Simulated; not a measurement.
NiSe (Sederholmite):

```
Se Ni
1.0
     3.66130    0.00000    0.00000
    -1.83065    3.17078    0.00000
     0.00000    0.00000    5.35620
Se Ni
2 2
Cartesian
  1.8307 1.0569 4.0171
  0.0000 2.1139 1.3391
  0.0000 0.0000 2.6781
  0.0000 0.0000 0.0000
```

- Program: an electronic-structure code
- Task: single point
- Functional: PBE
- Potentials or basis: built-in PAW
- Cutoff: 420 eV (not typed: the program's choice for these potentials)
- k mesh: 8 × 8 × 5
- Occupations: fermi-dirac, width 0.05 eV
- Spin: collinear spin, ferromagnetic start
- Starting moments: [0.0, 0.0, 1.0, 1.0] μB

On this cell: pressure -0.2 GPa; largest force under 0.003 eV/Å; net moment 0.00 μB per cell; band gap on the k mesh none (metal or under the smearing width).

The same run follows on a disturbed copy (atoms moved at random, drawn with an rms of 0.05 Å):

```
Se Ni
1.0
     3.66130    0.00000    0.00000
    -1.83065    3.17078    0.00000
     0.00000    0.00000    5.35620
Se Ni
2 2
Direct
  0.66700 0.33290 0.75056
  0.34739 0.67441 0.24629
  0.99325 0.99167 0.49056
  0.01394 0.00965 0.00010
```

**Question.** What changes?

**Answer.** The energy (extrapolated to zero smearing) moves by +3.5 meV/atom; pressure 0.0 GPa; largest force 0.296 eV/Å; net moment 0.00 μB per cell; band gap on the k mesh none (metal or under the smearing width).

Forces in eV/Å, atoms in the order of the input:
```
Se   0.089  0.052 -0.131
Se  -0.153 -0.118  0.024
Ni   0.094  0.099  0.262
Ni  -0.030 -0.034 -0.155
```

Stress tensor (GPa, compression positive):
```
 1.03  0.15  0.06
 0.15  0.83  0.03
 0.06  0.03 -1.86
```

Caveats: the starting moments weren't kept.

Run times: of two timed runs behind this (PBE single point; inputs of 4 atoms), the shorter took 26 s of wall time and the longer 2.9 min, on one thread of Intel Xeon at 2.3 GHz. Launch command: `dft run input.yaml --threads 1 --pin off --max-ram 3584MiB --backend cpu --events-out ev --progress --plain --runs-dir out`. The hosts were shared, and the program was a development build.
